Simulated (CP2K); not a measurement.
# GaSb in CP2K: convergence with rel cutoff ry

Input of the first run (rel cutoff ry 20); the others differ in this setting and in those tied to it:

gasb_converge.inp

```
&GLOBAL
  PROJECT gasb_converge
  RUN_TYPE ENERGY_FORCE
  PRINT_LEVEL LOW
&END GLOBAL
&FORCE_EVAL
  METHOD QS
  STRESS_TENSOR ANALYTICAL
  &DFT
    BASIS_SET_FILE_NAME BASIS_MOLOPT_UZH
    POTENTIAL_FILE_NAME GTH_POTENTIALS
    &MGRID
      CUTOFF 450
      REL_CUTOFF 20
      NGRIDS 5
    &END MGRID
    &QS
      METHOD GPW
      EPS_DEFAULT 1.0E-10
    &END QS
    &KPOINTS
      SCHEME MONKHORST-PACK 5 7 8
      GAMMA_CENTERED T
      SYMMETRY T
      SYMMETRY_BACKEND SPGLIB
    &END KPOINTS
    &SCF
      SCF_GUESS ATOMIC
      EPS_SCF 1.0E-6
      MAX_SCF 100
      ADDED_MOS 10
      CHOLESKY OFF
      EPS_EIGVAL 1.0E-7
      &DIAGONALIZATION ON
        ALGORITHM STANDARD
      &END DIAGONALIZATION
      &MIXING ON
        METHOD BROYDEN_MIXING
        ALPHA 0.4
        BETA 1.5
        NBUFFER 8
      &END MIXING
      &SMEAR ON
        METHOD FERMI_DIRAC
        ELECTRONIC_TEMPERATURE [K] 300.557
      &END SMEAR
    &END SCF
    &XC
      &XC_FUNCTIONAL BLYP
      &END XC_FUNCTIONAL
    &END XC
    &PRINT
      &KPOINTS ON
      &END KPOINTS
      &MULLIKEN ON
      &END MULLIKEN
      &MO ON
        ENERGIES T
        OCCUPATION_NUMBERS T
        &EACH
          QS_SCF 0
        &END EACH
        ADD_LAST NUMERIC
      &END MO
    &END PRINT
  &END DFT
  &SUBSYS
    &CELL
      A 4.2364760223 0.0000000000 0.0000000000
      B -0.2844838138 4.2269135368 0.0000000000
      C -0.8583660024 -3.1583954491 2.6898838415
      PERIODIC XYZ
    &END CELL
    &COORD
      SCALED
      Sb  0.4935480000 0.4924590000 -0.0143330000
      Ga  -0.0121810000 0.0113130000 0.0285700000
    &END COORD
    &KIND Sb
      BASIS_SET TZVP-MOLOPT-PBE-GTH-q5
      POTENTIAL GTH-BLYP-q5
    &END KIND
    &KIND Ga
      BASIS_SET TZVP-MOLOPT-PBE-GTH-q13
      POTENTIAL GTH-BLYP-q13
    &END KIND
    &PRINT
      &ATOMIC_COORDINATES ON
      &END ATOMIC_COORDINATES
      &CELL ON
      &END CELL
    &END PRINT
  &END SUBSYS
  &PRINT
    &FORCES ON
    &END FORCES
    &STRESS_TENSOR ON
    &END STRESS_TENSOR
  &END PRINT
&END FORCE_EVAL
```

Potentials or basis: GTH_POTENTIALS Sb GTH-BLYP-q5, Ga GTH-BLYP-q13; TZVP-MOLOPT-PBE-GTH basis.

Command:

```console
$ OMP_NUM_THREADS=1 cp2k.psmp -i gasb_converge.inp -o gasb_converge.out
```

The cell isn't the ideal one: atoms moved at random, drawn with an rms of 0.1 Å.

The cell comes from a database or a generator and needn't be the stable form of this composition.

Hardware: 1 thread of Arm Neoverse V2, on a shared host.

```csv
rel cutoff ry,"energy less the tightest run, at zero smearing (meV/atom)",SCF cycles,CPU time (s),peak memory (GiB)
20,-34.14,18,41,0.36
30,4.70,17,42,0.36
40,0.12,17,44,0.36
50,0.00,17,52,0.36
60,0.00,17,53,0.36
80,0.00,17,67,0.36
100,0.00,17,69,0.36
```

Against the tightest run, the energy stays within 1 meV/atom from 40 on. The tightest run that finished is the yardstick and may itself not be fully converged.

Caveat, for the tightest run too: the magnetic or orbital state may not be the lowest. The run has no spin-orbit coupling, so splittings on Sb are missing.
